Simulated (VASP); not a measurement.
Input of a VASP 6.6.1 run:

Contents of run.py:

```python
from ase.calculators.vasp import Vasp
from ase.eos import EquationOfState
from ase.io import Trajectory
from ase.io import read
from ase.units import GPa

atoms = read('POSCAR')
calc = Vasp(
    directory='calc',
    xc='blyp',
    pp='PBE',
    setups='gw',
    prec='Accurate',
    encut=600,
    ediff=1e-07,
    ismear=-5,
    sigma=0.05,
    lreal=False,
    lasph=True,
    nelm=80,
    algo='Normal',
    isif=2,
    lwave=False,
    lcharg=False,
    kpts=[13, 13, 13],
    gamma=True,
)
atoms.calc = calc
cell = atoms.cell.copy()
volumes, energies = [], []
traj = Trajectory('eos.traj', 'w')
for x in [0.94, 0.96, 0.98, 1.0, 1.02, 1.04, 1.06]:
    atoms.set_cell(cell * x ** (1 / 3), scale_atoms=True)
    volumes.append(atoms.get_volume())
    energies.append(atoms.get_potential_energy())
    traj.write(atoms)
    print(f'{x:5.2f} {volumes[-1]:12.5f} {energies[-1]:14.6f}')

v0, e0, B = EquationOfState(volumes, energies, eos='birchmurnaghan').fit()
print(f'V0 = {v0:.4f} A^3, E0 = {e0:.6f} eV, B = {B / GPa:.2f} GPa')
```

File POSCAR:

```
Br
1.0
   -1.4484380000      1.4082790000      3.4913400000
    1.4242230000     -1.4841630000      3.5118990000
    1.4437600000      1.4794840000     -3.5215340000
Br
1
Direct
    0.0000000000      0.0000000000      0.0000000000
```

Potentials or basis: VASP PAW PBE potentials, release 64 (Br_GW).

Command:

```console
$ python run.py
```

Estimate the bulk modulus at fixed shape and positions.

26 GPa (rough).

Estimate the equilibrium volume.

32.08 Å³/atom (rough: see the caveat).

Energy against volume, from the lowest point:
| volume (Å³/atom) | energy (meV/atom) |
| --- | --- |
| 27.257 | 76.28 |
| 27.837 | 55.27 |
| 28.417 | 38.08 |
| 28.997 | 24.30 |
| 29.577 | 13.57 |
| 30.157 | 5.57 |
| 30.737 | 0.00 |

Caveat: the minimum lies near or beyond the end of the volumes run; the cell was scaled at fixed shape and fractional positions, which overstates the stiffness of a crystal with free parameters, most of all of layers and chains; the PAW data sets were made with another functional, which shifts forces and pressure a little.

Timing: the BLYP equation of state behind this took 14 min of wall time on one MPI rank of Intel Xeon 6975P-C (Granite Rapids). The host was shared, so the time is rough.
